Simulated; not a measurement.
Crystal: VAu4.

```
Au V
1.0
    -3.24553    3.24553    2.01503
     3.24553   -3.24553    2.01503
     3.24553    3.24553   -2.01503
Au V
4 1
Cartesian
  3.9168 1.3290 0.0000
  -0.6713 1.9165 2.0150
  1.9165 0.6713 2.0150
  1.3290 2.5742 0.0000
  0.0000 0.0000 0.0000
```

The cell is a database's computed one.

Base run:

| Item | Value |
| --- | --- |
| Program | unnamed code |
| Functional | PBEsol |
| Potentials or basis | built-in PAW |
| Cutoff | 420 eV (not typed: the program's choice for these potentials) |
| k mesh | 6 × 6 × 6 |
| Occupations | fermi-dirac, width 0.05 eV |
| Spin | no spin polarisation |

Its results: band gap on the k mesh none (metal or under the smearing width); pressure -8.1 GPa; largest force 0.215 eV/Å.

Problem. The run is repeated on the same cell with these changes: spin from no spin polarisation to collinear spin, ferromagnetic start. What comes out?

Solution. Band gap on the k mesh none (metal or under the smearing width); pressure -6.5 GPa; net moment 1.81 μB per cell; site moments Au -0.00; V +1.73 μB; largest force 0.088 eV/Å.

Caveats: the PAW data sets come from PBE, with cores solved anew for the run's functional, which leaves a small shift of forces and pressure.

Of two timed runs behind this (PBEsol single point; inputs of 5 atoms), the shorter took 4.5 s of wall time and the longer 15 s, on 2 threads of Arm Neoverse V1. Launch command: `dft run input.yaml --threads 2 --pin off --max-ram 5632MiB --backend cpu --events-out ev --progress --plain --runs-dir out`. The hosts were shared with other jobs. The program was a development build.
